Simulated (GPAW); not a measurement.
CsI:

```xyz
2
Lattice="4.5667 0.0000 0.0000 0.0000 4.5667 0.0000 0.0000 0.0000 4.5667" Properties=species:S:1:pos:R:3 pbc="T T T"
Cs    0.0000    0.0000    0.0000
I     2.2833    2.2833    2.2833
```

- Program: GPAW 26.7.0
- Task: relaxation of cell and atoms
- Functional: PBE
- Dispersion: D3
- Potentials or basis: GPAW PAW data sets (gpaw-data 1.2.1)
- Cutoff: 600 eV
- Basis: pw
- k mesh: 6 × 6 × 6
- Occupations: fermi-dirac, width 0.05 eV
- Spin: no spin polarisation

At the start: pressure 0.7 GPa; volume 47.62 Å³/atom.

Where does the relaxation end?

Over 3 steps the energy falls by 7.0 meV/atom and the volume is 50.67 Å³/atom (+6.4 %); space group Pm-3m (No. 221, to 0.05 Å).

Step by step:
| step | energy change (eV) | largest force (eV/Å) | pressure (GPa) | volume (Å³) |
| --- | --- | --- | --- | --- |
| 1 | 0.0000 | 0.0000 | 0.72 | 95.24 |
| 2 | -0.0019 | 0.0000 | 0.66 | 95.67 |
| 3 | -0.0140 | 0.0000 | 0.05 | 101.35 |

Final structure:
```xyz
2
Lattice="4.6624 0.0000 0.0000 0.0000 4.6624 0.0000 0.0000 0.0000 4.6624" Properties=species:S:1:pos:R:3 pbc="T T T"
Cs    0.0000    0.0000    0.0000
I     2.3312    2.3312    2.3312
```

Caveat: the real-space grid changes only in steps as the cell moves.

Cost: the PBE+D3 cell relaxation behind this (2 atoms in its input) took 27 s (wall time) on one thread of Intel Xeon 6975P-C (Granite Rapids). The host was shared with other jobs.
